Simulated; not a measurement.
**HgPd: frozen-core PAW against all-electron methods**

```yaml
crystal:
  lattice:
    - [3.06139, 0.00000, 0.00000]
    - [0.00000, 3.06139, 0.00000]
    - [0.00000, 0.00000, 3.77477]
  atoms:
    - { symbol: Hg, position: [0.00000, 0.00000, 0.00000] }
    - { symbol: Pd, position: [0.50000, 0.50000, 0.50000] }
```

Atom numbers follow the list: Hg1, Pd2.

The conventional cell has a = 3.061 Å, b = 3.061 Å, c = 3.775 Å, α = 90.00°, β = 90.00°, γ = 90.00°. Hg (atom 1) has 8 Pd at 2.87 Å and 4 Hg at 3.06 Å as nearest neighbours. Pd (atom 2) is surrounded by 8 Hg at 2.87 Å and 4 Pd at 3.06 Å.

Structure from Materials Project entry mp-2685 (possibly hypothetical), not relaxed further.

Spin polarisation is left out, and whether a magnetic state lies lower isn't shown here.

Spin–orbit coupling is left out, though it moves levels of the heavy atoms by tenths of an eV or more.

Methods: DFT, r2SCAN, PAW with the program's default frozen-core files, scalar-relativistic; DFT, r2SCAN, all-electron PAW with datasets made for the crystal, scalar-relativistic; DFT, r2SCAN, all-electron LAPW, scalar-relativistic.

For PAW: a Γ-centred 12×12×10 k mesh, Fermi–Dirac smearing of 0.08 eV, cutoff 500 eV, no spin polarisation; the PAW files were made with PBE, and the program remakes their frozen cores for this functional. The crystal-made all-electron datasets (AE datasets) take a cutoff of 260 eV at this cell. LAPW targets a basis error of 0.5 meV/atom. The runs share mesh, smearing and spin set-up. Plane-wave (PAW) pressures include the program's estimate of the Pulay term.

Stress and pressure are positive in compression.

No spin–orbit coupling: at heavy atoms the gradients can be off by tens of per cent for that reason.

In a metal, gradients converge slowly with the k mesh: the values move by tens of per cent from one mesh to another, at times in sign, so only the comparison on one mesh counts.

Levels count from the Fermi level.

| quantity | PAW | AE datasets | LAPW |
| --- | --- | --- | --- |
| pressure (GPa) | -1.44 | -1.39 | -1.42 |
| stress xx (GPa) | -1.38 | -1.33 | -1.36 |
| stress zz (GPa) | -1.56 | -1.51 | -1.53 |
| highest filled level at M (eV) | -0.934 | -0.933 | -0.933 |
| lowest empty level at M (eV) | 0.179 | 0.179 | 0.178 |
| highest filled level at R (eV) | -0.600 | -0.600 | -0.601 |
| lowest empty level at R (eV) | 1.744 | 1.743 | 1.743 |
| highest filled level at Γ (eV) | -1.498 | -1.496 | -1.496 |
| lowest empty level at Γ (eV) | 2.716 | 2.715 | 2.714 |
| field gradient Vzz at Hg1 (10²¹ V/m²) | -9.54 | -9.51 | – |
| field gradient Vzz at Pd2 (10²¹ V/m²) | 2.87 | 2.94 | – |

PAW's pressure differs from the LAPW value by -0.03 GPa.

Run times: 3 timed runs behind this (inputs of 2 atoms) took 27 to 69 s of wall time each, on one thread of Intel Xeon 6975P-C (Granite Rapids). Launch command: `dft run input.yaml --threads 1 --pin off --max-ram 2048MiB --backend cpu --events-out ev --progress --plain --runs-dir out`. The hosts were shared with other jobs. The program was a development build.
